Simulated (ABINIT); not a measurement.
Ta2C:

```
CELL_PARAMETERS angstrom
3.10590 0.00000 0.00000
-1.55295 2.68979 0.00000
0.00000 0.00000 4.94640
ATOMIC_POSITIONS crystal
Ta 0.66667 0.33333 0.74799
Ta 0.33333 0.66667 0.25201
C 0.00000 0.00000 0.00000
```

| Item | Value |
| --- | --- |
| Program | ABINIT 10.8.3 (patched build) |
| Task | relaxation of cell and atoms |
| Functional | PBE |
| Potentials or basis | JTH PAW PBE v2.0 |
| Cutoff | 517 eV |
| k mesh | 10 × 10 × 6 |
| Occupations | fermi-dirac, width 0.05 eV |
| Spin | no spin polarisation |

At the start: pressure 4.1 GPa; volume 13.77 Å³/atom.

Q: Where does the relaxation end?

A: Over 7 steps the energy falls by 2.8 meV/atom and the volume is 13.97 Å³/atom (+1.4 %); space group P-3m1 (No. 164, to 0.05 Å).

The path:
| step | energy change (eV) | largest force (eV/Å) | pressure (GPa) | volume (Å³) |
| --- | --- | --- | --- | --- |
| 1 | 0.0000 | 0.2222 | 4.14 | 41.32 |
| 2 | -0.0082 | 0.0450 | 0.40 | 41.85 |
| 3 | -0.0083 | 0.0194 | -0.04 | 41.91 |
| 4 | -0.0084 | 0.0091 | -0.11 | 41.92 |
| 5 | -0.0084 | 0.0033 | -0.05 | 41.91 |
| 6 | -0.0084 | 0.0026 | -0.01 | 41.90 |
| 7 | -0.0084 | 0.0018 | 0.00 | 41.90 |

Final structure:
```
Ta C
1.0
     3.12353    0.00000    0.00000
    -1.56177    2.70506    0.00000
     0.00000    0.00000    4.95858
Ta C
2 1
Cartesian
  1.5618 0.9017 3.7053
  0.0000 1.8034 1.2533
  0.0000 0.0000 0.0000
```

The PBE cell relaxation behind this (3 atoms in its input) took 5.6 min on one thread of Arm Neoverse V1. Command: `abinit run.abi > log 2>&1`. The host was shared with other jobs, which can slow a run.
